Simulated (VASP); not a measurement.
The system is BaSn2.

```xyz
3
Lattice="4.6520 0.0000 0.0000 -2.3260 4.0288 0.0000 0.0000 0.0000 5.5460" Properties=species:S:1:pos:R:3 pbc="T T T"
Ba    0.0000    0.0000    2.7730
Sn    0.0000    2.6858    0.5716
Sn    2.3260    1.3429    4.9744
```

| Quantity | Value |
| --- | --- |
| Program | VASP 6.6.1 |
| Task | single point |
| Functional | PBE |
| Potentials or basis | VASP PAW PBE potentials, release 64 (Ba_sv, Sn_d) |
| Cutoff | 520 eV |
| k mesh | 7 × 7 × 5 |
| Occupations | fermi-dirac, width 0.05 eV |
| Spin | no spin polarisation |

On this cell: pressure 2.3 GPa; largest force 0.085 eV/Å; band gap on the k mesh 0.22 eV, indirect (least direct gap 0.54 eV).

The same run follows on a disturbed copy (atoms moved at random, drawn with an rms of 0.05 Å):

```
Ba Sn
1.0
     4.65200    0.00000    0.00000
    -2.32600    4.02875    0.00000
     0.00000    0.00000    5.54600
Ba Sn
1 2
Cartesian
  0.0018 0.0256 2.7871
  0.0159 2.7273 0.5552
  2.3093 1.3679 4.9775
```

What does the disturbed cell give?

The energy moves by +2.4 meV/atom; pressure 2.3 GPa; largest force 0.282 eV/Å; band gap on the k mesh 0.17 eV, indirect (least direct gap 0.47 eV).

Forces on the atoms (eV/Å):
```
Ba  -0.007  0.018 -0.056
Sn  -0.182 -0.101  0.191
Sn   0.189  0.083 -0.135
```

Stress tensor (GPa, compression positive):
```
 2.61 -0.11 -0.11
-0.11  2.72 -0.06
-0.11 -0.06  1.70
```

Caveats: spin-orbit coupling is left out, which moves the levels of the heavy elements; an odd mesh through Γ misses points on the zone boundary, where band edges often lie.

Time and hardware: of two timed runs behind this (PBE single point; inputs of 3 atoms), the shorter took 65 s of wall time and the longer 3.9 min, on one MPI rank of Intel Xeon Platinum 8488C (Sapphire Rapids). Launch command: `mpirun -np 1 vasp_std > vasp.out`. The hosts were shared with other jobs, which can slow a run.
